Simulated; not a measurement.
# CaB2H10N2, one structure, two calculations

Cell: a Materials Project structure (computed, not necessarily an observed phase), atoms as given.

Space group C2 (No. 5); a = 9.0599, b = 4.4725, c = 6.3537 Å, β = 93.43°.

| site | Wyckoff | site symmetry | x | y | z |
| --- | --- | --- | --- | --- | --- |
| Ca | 2a | 2 | 0.5000 | 0.9359 | 0.0000 |
| B | 4c | 1 | 0.1671 | 0.9685 | 0.2101 |
| H4 | 4c | 1 | 0.3618 | 0.9373 | 0.4177 |
| H6 | 4c | 1 | 0.6552 | 0.2648 | 0.6880 |
| H8 | 4c | 1 | 0.5727 | 0.6215 | 0.2952 |
| H10 | 4c | 1 | 0.3587 | 0.2077 | 0.7442 |
| H12 | 4c | 1 | 0.1446 | 0.9943 | 0.0152 |
| N | 4c | 1 | 0.3294 | 0.0429 | 0.2796 |

One atom of each set is listed; the run and its k-mesh use a cell of 15 atoms with edges of 5.05, 5.05, 6.35 Å.

First run. Computed with an electronic-structure code: DFT, PBE, plane waves and PAW, scalar-relativistic, 420 eV cutoff, Γ-centred 8×8×5 k-points, Fermi–Dirac smearing 0.05 eV.

```tsv
site	V_zz (10²¹ V/m²)	η
Ca	-5.45	0.13
B	0.26	0.93
H4	3.55	0.10
H6	3.62	0.09
H8	1.59	0.08
H10	1.78	0.14
H12	1.54	0.08
N	-6.94	0.34
```

Second run. The same atoms and settings, except that the cutoff is 550 eV.

(1) What does the second run give?

Results:

(1) 

```csv
site,V_zz,η,change of V_zz
Ca,-5.44,0.13,+0.01
B,0.26,0.93,0.00
H4,3.52,0.10,-0.03
H6,3.60,0.09,-0.02
H8,1.58,0.09,-0.01
H10,1.77,0.14,-0.01
H12,1.53,0.08,-0.01
N,-6.94,0.34,0.00
```

No V_zz moves by more than 0.03. In per cent, |V_zz| changes by 0 on Ca, -1 to 0 on H, 0 on N (all sites that start above 0.5).

Run times: of two timed runs behind this (inputs of 15 atoms), the shorter took 25 s of wall time and the longer 34 s, on one thread of Intel Xeon 6975P-C (Granite Rapids). Launch command: `dft run input.yaml --threads 1 --pin off --max-ram 2560MiB --backend cpu --events-out ev --progress --plain --runs-dir out`. The hosts were shared, and the program was a development build.
